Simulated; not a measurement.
Runs of the program on NiI2. The structure is trigonal, space group R-3m (No. 166). Conventional cell: a = 3.892 Å, b = 3.892 Å, c = 19.634 Å, α = 90.00°, β = 90.00°, γ = 120.00°. I (site symmetry 3m) is surrounded by 3 Ni at 2.78 Å. Around Ni (site symmetry -3m) lie 6 I at 2.78 Å.

```tsv
level	U	gap on the mesh (eV)	pressure (GPa)	moment (μB)	largest force (eV/Å)
PBEsol+U	Ni d U = 6 eV	(a)	-1.2	2.00	0.69
PBEsol	-	none	-3.4	1.92	(b)
PBEsol+U	Ni d U = 8 eV	1.35	-0.3	2.00	0.55
PBEsol+U	Ni d U = 2 eV	0.21	-2.6	1.99	0.92
PBEsol+U	Ni d U = 4 eV	0.53	-1.9	2.00	0.81
```

Alike in all rows: task density of states; potentials or basis all-electron LAPW, scalar-relativistic; spin collinear, ferromagnetic start; cell as given; k mesh 8 × 8 × 8; cutoff (eV) 224; smearing fermi-dirac 0.05 eV; basis error allowed 0.002 eV/atom.

Problem. Fill in the values left out.

Solution. (a) 0.90; (b) 1.02.

Caveats: the magnetic state may not be the lowest (some runs); U is the effective U less J, on atomic orbitals that reach past the spheres (some runs); spin-orbit coupling is left out, which moves the levels of the heavy elements (some runs); semilocal functionals often make such compounds metallic where correlation or magnetic order opens a gap, which also shifts bond lengths (some runs); forces of over 1 eV/Å show positions far from the minimum, so gaps and moduli don't describe the material at rest (some runs).

A k mesh can miss the band edges, and the runs leave out spin-orbit coupling on I.

A gap of «none» marks a metal or a gap under the smearing width.

Not every run made on this cell is shown here.

Time and hardware: 5 timed runs behind this (inputs of 3 atoms) took 34 s to 1.7 min of wall time each (median 44 s), on 4 threads of Arm Neoverse V1. Launch command: `dft run input.yaml --threads 4 --pin off --max-ram 12288MiB --backend cpu --events-out ev --progress --plain --runs-dir out`. The hosts were shared, so the times are rough. The program was a development build.
